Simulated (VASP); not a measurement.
Here is a VASP 6.6.1 calculation.

The input INCAR:

```
SYSTEM = Be2Ag
ALGO = Fast ; EDIFF = 1E-6
ENCUT = 520 ; GGA = PS
ISIF = 2 ; ISMEAR = 0
LASPH = .True. ; LCHARG = .False.
LREAL = .False. ; LWAVE = .False.
NBANDS = 24 ; NELM = 100
PREC = Accurate ; SIGMA = 0.15
```

The input KPOINTS:

```
k-points
0
Gamma
  14 14 14
  0 0 0
```

Contents of POSCAR:

```
Be2Ag
1.0
    0.0000000000      3.1701579970      3.1701579970
    3.1701579970      0.0000000000      3.1701579970
    3.1701579970      3.1701579970      0.0000000000
Be Ag
4 2
Direct
    0.1250000000      0.1250000000      0.1250000000
    0.6250000000      0.1250000000      0.1250000000
    0.1250000000      0.1250000000      0.6250000000
    0.1250000000      0.6250000000      0.1250000000
    0.5000000000      0.5000000000      0.5000000000
    0.7500000000      0.7500000000      0.7500000000
```

Potentials or basis: VASP PAW PBE potentials, release 64 (Be, Ag).

The run is started by

```console
$ cat potpaw_PBE.64/Be/POTCAR potpaw_PBE.64/Ag/POTCAR > POTCAR
$ mpirun -np 1 vasp_std > vasp.out
```

Question: What does it give for the pressure?

Answer: 0.0 GPa.

Question: Estimate the band gap on the k mesh.

Answer: None (metal or under the smearing width).

Caveat: the PAW data sets were made with another functional, which shifts forces and pressure a little.

The PBEsol single point behind this (6 atoms in its input) needed 67 s (wall time) on one MPI rank of Intel Xeon 6975P-C (Granite Rapids). The host was shared with other jobs.
